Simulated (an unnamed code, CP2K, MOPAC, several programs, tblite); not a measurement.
Ba2HfS4 (I4/mmm) from semi-empirical methods to plane-wave DFT

A 7-atom cell of Ba2HfS4 (I4/mmm) from a materials database, relaxed with r2SCAN in the unnamed code, was computed with several methods. It is tetragonal, I4/mmm (No. 139); conventional cell a = 4.947 Å, c = 15.800 Å, 27.62 Å³ an atom. Ba is surrounded by 9 S at 3.09–3.51 Å; Hf is surrounded by 6 S at 2.47–2.56 Å; S is surrounded by 2 Hf at 2.47 Å and 4 Ba at 3.34 Å; S is surrounded by 1 Hf at 2.56 Å and 5 Ba at 3.09–3.51 Å. No spin polarisation and no zero-point or thermal motion.

```yaml
crystal:
  lattice:
    - [-2.47340, 2.47340, 7.89996]
    - [2.47340, -2.47340, 7.89996]
    - [2.47340, 2.47340, -7.89996]
  atoms:
    - { symbol: Ba, position: [0.35783, 0.35783, 0.00000] }
    - { symbol: Ba, position: [0.64217, 0.64217, 0.00000] }
    - { symbol: Hf, position: [0.00000, 0.00000, 0.00000] }
    - { symbol: S, position: [0.50000, 0.00000, 0.50000] }
    - { symbol: S, position: [0.00000, 0.50000, 0.50000] }
    - { symbol: S, position: [0.83789, 0.83789, 0.00000] }
    - { symbol: S, position: [0.16211, 0.16211, 0.00000] }
```

Gaps and times are for a single point on this cell; volume and bulk modulus come from each method's own relaxation or energy curve at fixed shape, which is too stiff where a cell has free coordinates or axes. Times are rough, from shared hosts (Arm Neoverse V1), and each method has its own mesh and cell size. A dagger marks a closed or tiny gap in a crystal that DFT finds insulating: a failure of the method or a wrong SCF state. A double dagger marks a value from a curve with shape and coordinates held. PM7 (MOPAC): levels, charges or heat of formation failed a check of plausibility, so no values are given. PM7 (MOPAC), GFN2-xTB (tblite) treat a cluster of cells at its zone centre, which samples few k points: where these miss a band edge, the gap comes out too large for that reason alone. Gaps from k meshes are read at a limited set of points (mesh, symmetry points, PBE's band edges), so each method's own least gap may be somewhat smaller. xTB and the PM methods were fitted mostly to molecules, and can miss a solid's gap by electronvolts. Minimal bases can be far off for gaps. d marks a direct gap, i an indirect one (no mark: not told apart), a dash a value that wasn't computed or didn't pass its checks.

```tsv
method	kind	gap (eV)	own volume (Å³/atom)	bulk modulus (GPa)	atoms computed	processor time
light PBE (260 eV and a coarse mesh)	light plane-wave	0.85 i	–	–	7	5.7 s
GFN2-xTB (tblite)	tight binding	0.00†	–	–	56	–
PBE	semilocal	0.86 i	27.81	62‡	7	34 s
PM7 (MOPAC)	semi-empirical	–	–	–	56	–
PBE/SZV (CP2K)	small basis	0.56 d	27.76‡	66‡	7	–
r2SCAN	semilocal	1.18 i	27.62	67‡	7	74 s
PBE/DZVP (CP2K)	small basis	0.94 i	27.78‡	65‡	7	–
```

Against r2SCAN (1.18 eV) and with closed or daggered gaps left aside, the nearest gap at the points sampled is that of PBE/DZVP (CP2K) (-0.24 eV) and the farthest that of PBE/SZV (CP2K) (-0.62 eV). r2SCAN is only a yardstick of convenience: semilocal gaps usually lie below measured ones, which GLLB-SC and hybrids aim to mend.

Volumes against r2SCAN's: PBE +0.7 %.

Runs without a result: GFN1-xTB (tblite) (single point), GLLB-SC (GPAW) (single point), PM6 (MOPAC) (single point).

No spin-orbit coupling is included; it can move band edges with weight on the heavy atoms by tenths of an eV.
